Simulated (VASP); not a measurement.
# BaGaSnH (P3m1) in VASP: single point with PBE

Aim: the single point of BaGaSnH with PBE.

Everything below comes from runs of VASP 6.6.1. Logs are shortened: lines on timing, memory, paths and dates and some standing lists are left out, and cuts for length are marked.

### 1 The crystal as given

The structure is trigonal, space group P3m1 (No. 156). Conventional cell: a = 4.591 Å, b = 4.591 Å, c = 5.426 Å, α = 90.00°, β = 90.00°, γ = 120.00°. Ba (site symmetry 3m) has 3 H at 2.70 Å as nearest neighbours. Around Ga (site symmetry 3m) lie 1 H at 1.74 Å. Sn (site symmetry 3m) is surrounded by 3 Ga at 2.74 Å. Around H (site symmetry 3m) lie 1 Ga at 1.74 Å.

### 2 Single point, PBE

INCAR reads:

```
ALGO     = Normal         # electronic algorithm
EDIFF    = 1E-7           # SCF threshold, eV
ENCUT    = 520            # plane-wave cutoff, eV
GGA      = PE             # functional
ISIF     = 2              # what is computed and relaxed
ISMEAR   = -1             # smearing method
LASPH    = True           # aspherical terms in the spheres
LCHARG   = False          # write CHGCAR
LREAL    = False          # projectors in reciprocal space
LWAVE    = False          # write WAVECAR
NBANDS   = 27             # bands
NELM     = 100            # most SCF steps
PREC     = Accurate       # precision mode
SIGMA    = 0.02           # smearing width, eV
```

KPOINTS reads:

```
k-points
0
Gamma
  6 6 5
```

POSCAR reads:

```
BaGaSnH
1.0
    4.5914004162      0.0000000000      0.0000000000
   -2.2957002081      3.9762693993      0.0000000000
    0.0000000000      0.0000000000      5.4257000000
Ba Ga Sn H
1 1 1 1
Direct
    0.3333333333      0.6666666667      0.0000000000
    0.0000000000      0.0000000000      0.5877000000
    0.6666666667      0.3333333333      0.4594000000
    0.0000000000      0.0000000000      0.9092000000
```

Potentials or basis: VASP PAW PBE potentials, release 64 (Ba_sv, Ga_d, Sn_d, H).

The run is started by

```bash
cat potpaw_PBE.64/Ba_sv/POTCAR potpaw_PBE.64/Ga_d/POTCAR potpaw_PBE.64/Sn_d/POTCAR potpaw_PBE.64/H/POTCAR > POTCAR
mpirun -np 1 vasp_std > vasp.out
```

OUTCAR:

```text
EDIFF = 1E-7
   ENCUT = 520
   GGA = PE
   ISIF = 2
   ISMEAR = -1
   LASPH = True
   LREAL = False
   NELM = 100
   PREC = Accurate

 ion  position               nearest neighbor table
   1  0.333  0.667  0.000-   4 2.70   4 2.70   4 2.70   2 3.47   2 3.47   2 3.47   3 3.64   3 3.64
                             3 3.64   3 3.95   3 3.95   3 3.95
   2  0.000  0.000  0.588-   4 1.74   3 2.74   3 2.74   3 2.74   1 3.47   1 3.47   1 3.47
   3  0.667  0.333  0.459-   2 2.74   2 2.74   2 2.74   1 3.64   1 3.64   1 3.64   1 3.95   1 3.95
                             1 3.95
   4  0.000  0.000  0.909-   2 1.74   1 2.70   1 2.70   1 2.70

  LATTYP: Found a hexagonal cell.
 ALAT       =     4.5914004162
 C/A-ratio  =     1.1817091755

  Lattice vectors:

 A1 = (   4.5914004162,   0.0000000000,   0.0000000000)
 A2 = (  -2.2957002081,   3.9762693993,   0.0000000000)
 A3 = (   0.0000000000,   0.0000000000,   5.4257000000)

Analysis of symmetry for initial positions (statically):
=====================================================================
 Subroutine PRICEL returns:
 Original cell was already a primitive cell.

 Routine SETGRP: Setting up the symmetry group for a
 hexagonal supercell.

 Subroutine GETGRP returns: Found  6 space group operations
 (whereof  6 operations were pure point group operations)
 out of a pool of 24 trial point group operations.

The static configuration has the point symmetry C_3v.

Analysis of symmetry for dynamics (positions and initial velocities):
=====================================================================
 Subroutine PRICEL returns:
 Original cell was already a primitive cell.

 Routine SETGRP: Setting up the symmetry group for a
 hexagonal supercell.

 Subroutine GETGRP returns: Found  6 space group operations
 (whereof  6 operations were pure point group operations)
 out of a pool of 24 trial point group operations.

The dynamic configuration has the point symmetry C_3v.

 Subroutine INISYM returns: Found  6 space group operations
 (whereof  6 operations are pure point group operations),
 and found     1 'primitive' translations

----------------------------------------------------------------------------------------

                                     Primitive cell

[... 90 lines left out ...]
   LSORBIT =      F    spin-orbit coupling
   LASPH  =      T    aspherical Exc in radial PAW
   ENCUT  =  520.0 eV  38.22 Ry    6.18 a.u.   8.54  8.54 10.09*2*pi/ulx,y,z
   NELM   =    100;   NELMIN=  2; NELMDL= -5     # of ELM steps
   EDIFF  = 0.1E-06   stopping-criterion for ELM
   LREAL  =      F    real-space projection
   EDIFFG = 0.1E-05   stopping-criterion for IOM
   NSW    =      0    number of steps for IOM
   IBRION =     -1    ionic relax: 0-MD 1-quasi-New 2-CG
   NFREE  =      0    steps in history (QN), initial steepest desc. (CG)
   ISIF   =      2    stress and relaxation
   ISYM   =      2    0-nonsym 1-usesym 2-fastsym
   POTIM  = 0.5000    time-step for ionic-motion
   TEBEG  =    0.0;   TEEND  =   0.0 temperature during run
   PSTRESS=    0.0 pullay stress
   NELECT =      38.0000    total number of electrons
   NUPDOWN=      -1.0000    fix difference up-down
   EMIN   =  10.00;   EMAX   =-10.00  energy-range for DOS
   EFERMI =   0.00;   METHOD = LEGACY
   ISMEAR =    -1;   SIGMA  =   0.02  broadening in eV -4-tet -1-fermi 0-gaus
   EFERMI_NEDOS =   21; number of points for ismear=-14 and -15
   IALGO  =     38    algorithm
   IMIX   =      4    mixing-type and parameters
     AMIX     =   0.40;   BMIX     =  1.00
     AMIX_MAG =   1.60;   BMIX_MAG =  1.00
  volume/ion in A,a.u.               =      24.76       167.11
  Fermi-wavevector in a.u.,A,eV,Ry     =   1.189535  2.247895 19.252146  1.414993
  Thomas-Fermi vector in A             =   2.325640
   LORBIT       =      0    0 simple, 1 ext, 2 COOP (PROOUT), +10 PAW based schemes
   GGA     = PE    functional components
   LHFCALC =     F    Hartree Fock is set to
   AEXX    =    0.0000 exact exchange contribution
   IVDW    =     0    specifies the selected vdW correction
   LEPSILON=     F    determine dielectric tensor
   LRPA    =     F    only Hartree local field effects (RPA)
 non-spin polarized calculation
  energy-cutoff  :      520.00
  volume of cell :       99.06
 maximum number of plane-waves:      2696
 NGX is ok and might be reduce to    36
   NGX = 17   NGY = 17   NGZ = 21

 number of electron      37.9999998 magnetization

 Free energy of the ion-electron system (eV)
  ---------------------------------------------------
  ext. energy  EPLUGINS =         0.00000000
  ---------------------------------------------------
  free energy    TOTEN  =       -14.02931783 eV

  energy without entropy =      -14.02931634  energy(sigma->0) =      -14.02931708

 E-fermi :   4.2435     XC(G=0):  -9.2814

 val. band max:        4.0557012863   @ k =   0.0000   0.0000   0.4000
 cond. band min:       4.4173821438   @ k =   0.0000   0.0000   0.4000
 fundamental gap:      0.3616808575
 Fermi energy:         4.2434731452

 k-point     1 :       0.0000    0.0000    0.0000
  band No.  band energies     occupation
      1     -23.9020      2.00000
      2     -16.7216      2.00000
      3     -16.7216      2.00000
      4     -16.6542      2.00000
      5     -16.6542      2.00000
      6     -16.6424      2.00000
[... 709 lines left out ...]
     26       9.5174      0.00000
     27      10.1311      0.00000

 [... further k-points ...]

------------------------ aborting loop because EDIFF is reached ----------------------------------------

  FORCE on cell =-STRESS in cart. coord.  units (eV):
  Direction    XX          YY          ZZ          XY          YZ          ZX
  --------------------------------------------------------------------------------------
  -------------------------------------------------------------------------------------
  Total        0.2194035      0.2194035     -0.0411657      0.0000000     -0.0000000      0.0000000
  in kB        3.5487668      3.5487668     -0.6658395      0.0000000     -0.0000000      0.0000000
  external PRESSURE =       2.1438980 kB  Pullay stress =       0.0000000 kB

 VOLUME and BASIS-vectors are now :
 -----------------------------------------------------------------------------
  energy-cutoff  :      520.00
  volume of cell :       99.06
      direct lattice vectors                 reciprocal lattice vectors
     4.591400416  0.000000000  0.000000000     0.217798473  0.125746007  0.000000000
    -2.295700208  3.976269399  0.000000000     0.000000000  0.251492014  0.000000000
     0.000000000  0.000000000  5.425700000     0.000000000  0.000000000  0.184308016

 POSITION                                       TOTAL-FORCE (eV/Angst)
 -----------------------------------------------------------------------------------
     -0.00000      2.65085      0.00000        -0.000000      0.000000      0.005335
      0.00000      0.00000      3.18868         0.000000     -0.000000     -0.026403
      2.29570      1.32542      2.49257         0.000000      0.000000     -0.004566
      0.00000      0.00000      4.93305        -0.000000      0.000000      0.025634
 -----------------------------------------------------------------------------------
    total drift:                               -0.000001      0.000000      0.000081

  FREE ENERGIE OF THE ION-ELECTRON SYSTEM (eV)
  ---------------------------------------------------
  free  energy   TOTEN  =       -14.0293178311 eV

  energy  without entropy=      -14.0293163375  energy(sigma->0) =      -14.02931708
```

OSZICAR:

```text
N       E                     dE             d eps       ncg     rms          rms(c)
DAV:   1     0.332880626035E+03    0.33288E+03   -0.18277E+04  1476   0.188E+03
DAV:   2     0.292947985303E+02   -0.30359E+03   -0.29412E+03  1514   0.472E+02
DAV:   3    -0.120584962293E+02   -0.41353E+02   -0.40811E+02  1750   0.151E+02
DAV:   4    -0.144087979459E+02   -0.23503E+01   -0.23433E+01  2323   0.317E+01
DAV:   5    -0.144525109099E+02   -0.43713E-01   -0.43664E-01  1949   0.366E+00    0.514E+00
DAV:   6    -0.140939292079E+02    0.35858E+00   -0.40771E-01  2090   0.614E+00    0.286E+00
DAV:   7    -0.140237330426E+02    0.70196E-01   -0.59279E-01  1787   0.403E+00    0.667E-01
DAV:   8    -0.140273758169E+02   -0.36428E-02   -0.10532E-01  1623   0.202E+00    0.297E-01
DAV:   9    -0.140289843342E+02   -0.16085E-02   -0.87630E-03  1846   0.609E-01    0.870E-02
DAV:  10    -0.140292374990E+02   -0.25316E-03   -0.79484E-04  2074   0.186E-01    0.445E-02
DAV:  11    -0.140293107676E+02   -0.73269E-04   -0.13540E-04  1715   0.644E-02    0.145E-02
DAV:  12    -0.140293183964E+02   -0.76288E-05   -0.18598E-05  2072   0.290E-02    0.494E-03
DAV:  13    -0.140293179113E+02    0.48508E-06   -0.33429E-06  1843   0.108E-02    0.120E-03
DAV:  14    -0.140293178311E+02    0.80148E-07   -0.36327E-07  1515   0.350E-03
   1 F= -.14029318E+02 E0= -.14029317E+02  d E =-.149359E-05
```

Wall time 30 s (1 thread of Intel Xeon 6975P-C (Granite Rapids), shared host); peak memory 0.27 GiB.

Results:

- Free energy: -14.0293 eV
- Pressure: 0.2 GPa
- Largest force: 0.026 eV/Å
- Band gap on the k mesh: 0.36 eV, direct

Forces in eV/Å, atoms in the order of the input:
```
Ba   0.000  0.000  0.005
Ga   0.000  0.000 -0.026
Sn   0.000  0.000 -0.005
H    0.000  0.000  0.026
```

Stress tensor (GPa, compression positive):
```
 0.35  0.00  0.00
 0.00  0.35  0.00
 0.00  0.00 -0.07
```

Caveat: spin-orbit coupling is left out, which moves the levels of the heavy elements; an odd mesh through Γ misses points on the zone boundary, where band edges often lie.
